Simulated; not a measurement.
Crystal: HfBrN.

```xyz
6
Lattice="1.8023 1.0405 10.0658 -1.8023 1.0405 10.0658 0.0000 -2.0811 10.0658" Properties=species:S:1:pos:R:3 pbc="T T T"
Hf    0.0000    0.0000   23.8792
Hf    0.0000    0.0000    6.3182
Br    0.0000    0.0000   18.3600
Br    0.0000    0.0000   11.8375
N     0.0000    0.0000   26.0232
N     0.0000    0.0000    4.1743
```

The cell comes from a database or a generator and needn't be the stable form of this composition.

```yaml
Program: an electronic-structure code
Task: single point
Functional: PBE
Potentials_or_basis: built-in PAW
Cutoff: "420 eV (not typed: the program's choice for these potentials)"
k_mesh: 9 × 9 × 9
Occupations: fermi-dirac, width 0.05 eV
Spin: no spin polarisation
```

On this cell: pressure 3.2 GPa; largest force 0.221 eV/Å; band gap on the k mesh 1.90 eV, indirect (least direct gap 2.39 eV).

The same run follows on a disturbed copy (atoms moved at random, drawn with an rms of 0.05 Å):

```
Hf Br N
1.0
     1.80226    1.04053   10.06582
    -1.80226    1.04053   10.06582
     0.00000   -2.08106   10.06582
Hf Br N
2 2 2
Cartesian
  0.0213 0.0692 23.9182
  -0.0291 -0.0433 6.3270
  0.0215 -0.0153 18.3842
  0.0080 -0.0303 11.8236
  -0.0091 -0.0603 26.0389
  -0.0361 -0.0143 4.1407
```

Problem. What changes?

Solution. The energy moves by +21.5 meV/atom; pressure 3.5 GPa; largest force 2.074 eV/Å; band gap on the k mesh 1.79 eV, indirect (least direct gap 2.31 eV).

Forces in eV/Å, atoms in the order of the input:
```
Hf  -0.648 -1.316 -1.466
Hf   0.287 -0.010  0.278
Br  -0.090 -0.078 -0.003
Br  -0.030  0.066  0.098
N   -0.203  0.508  0.194
N    0.684  0.830  0.899
```

Stress tensor (GPa, compression positive):
```
 3.48 -0.90  0.28
-0.90  4.46  1.22
 0.28  1.22  2.64
```

Caveats: odd divisions of the mesh miss points on the zone boundary, where band edges often lie, so the gap on the mesh can be too wide; spin-orbit coupling is left out, which moves the levels of the heavy elements.

A k mesh can miss the band edges.

Run times: of two timed runs behind this (PBE single point; inputs of 6 atoms), the shorter took 6.2 s of wall time and the longer 44 s, on 2 threads of AMD EPYC 9R14 (Zen 4). Launch command: `dft run input.yaml --threads 2 --pin off --max-ram 5120MiB --backend cpu --events-out ev --progress --plain --runs-dir out`. The hosts were shared, and the program was a development build.
